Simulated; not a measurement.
GaP with sulfur replacing P: Gradients around a point defect

Defect: sulfur replacing P, cell charge +1, 54 atoms; a supercell of GaP (zinc blende type, F-43m) built from an entry of the Crystallography Open Database (COD), with the ions relaxed around the defect (PBE).

```cif
data_Ga27P26S
_symmetry_space_group_name_H-M 'F-43m'
_symmetry_Int_Tables_number 216
_cell_length_a 16.3515
_cell_length_b 16.3515
_cell_length_c 16.3515
_cell_angle_alpha 90.000
_cell_angle_beta 90.000
_cell_angle_gamma 90.000
loop_
_atom_site_label
_atom_site_type_symbol
_atom_site_symmetry_multiplicity
_atom_site_Wyckoff_symbol
_atom_site_fract_x
_atom_site_fract_y
_atom_site_fract_z
Ga1 Ga 16 e 0.4135 0.0865 0.4135
Ga3 Ga 24 g 0.7500 0.0841 0.7500
Ga5 Ga 48 h 0.7509 0.9168 0.5832
Ga14 Ga 4 d 0.7500 0.7500 0.7500
Ga18 Ga 16 e 0.0832 0.5832 0.9168
S S 4 a 0.5000 0.0000 0.5000
P29 P 48 h 0.6669 0.9990 0.6669
P32 P 16 e 0.8332 0.8332 0.6668
P36 P 16 e 0.1665 0.6665 0.8335
P42 P 24 f 0.0000 0.6664 0.0000
```

One atom of each set is listed; the run and its k-mesh use a cell of 54 atoms with edges of 11.56, 11.56, 11.56 Å.

Level of theory: DFT, PBE, plane waves and PAW, scalar-relativistic, 420 eV cutoff, Γ-centred 2×2×2 k-points, Fermi–Dirac smearing 0.01 eV, cell charge +1.

V_zz is the principal component of the electric field gradient with the largest magnitude, η = (V_xx − V_yy)/V_zz and C_Q = eQV_zz/h.

Moments used: Q(33S) = -69.40 mb; Q(69Ga) = 171.0 mb. A dash for C_Q marks nuclei without such a moment.

**Question.** List the sites by distance from the defect with their parameters.

**Answer.** The run is not spin-polarised.

| site | atoms alike | distance (Å) | to the next image (Å) | V_zz (10²¹ V/m²) | η | C_Q (MHz) |
| --- | --- | --- | --- | --- | --- | --- |
| S | 1 | 0.00 | 11.56 | 0.00 | – | 0 |
| Ga1 | 4 | 2.45 | 9.67 | 10.39 | 0.00 | 42.9 |
| P29 | 12 | 3.86 | 7.70 | 1.02 | 0.29 | – |
| Ga5 | 12 | 4.53 | 8.06 | -0.62 | 0.91 | -2.56 |
| P42 | 6 | 5.46 | 8.62 | 0.13 | 0.88 | – |
| Ga3 | 6 | 5.94 | 5.94 | -0.92 | 0.96 | -3.78 |
| P36 | 4 | 6.68 | 6.68 | -0.17 | 0.00 | – |
| Ga18 | 4 | 7.08 | 7.08 | 0.14 | 0.00 | 0.595 |

The nearest sites are listed, then the nearest (where missing) and the farthest of each element: 8 of 10 sites, with |V_zz| up to 0.11 on the others.

In the pure host every site is cubic and has no gradient, so all of these come from the defect and its images.

The impurity has 4 Ga at 2.45 Å.

The defect repeats with the cell of 54 atoms, so it feels its images. Ga3, P36 and Ga18 lie about as near to a second image as to the first, so V_zz and η there (zeros too) aren't those beside a lone defect. The relaxation keeps the site symmetry -43m of the start, so the impurity can't leave its site; a start off the site could end lower. A uniform background compensates the cell's charge. Where η is near 1 the sign of V_zz means little.

Time and hardware: a run of the calculation behind this (54 atoms in its input) needed 97 s of wall time on 4 threads of Arm Neoverse V1, with a peak memory of 5.1 GiB. Command: `dft run input.yaml --threads 4 --pin off --max-ram 8192MiB --backend cpu --events-out ev --progress --plain --runs-dir out`. The machine was shared with other jobs. The program was a development build.
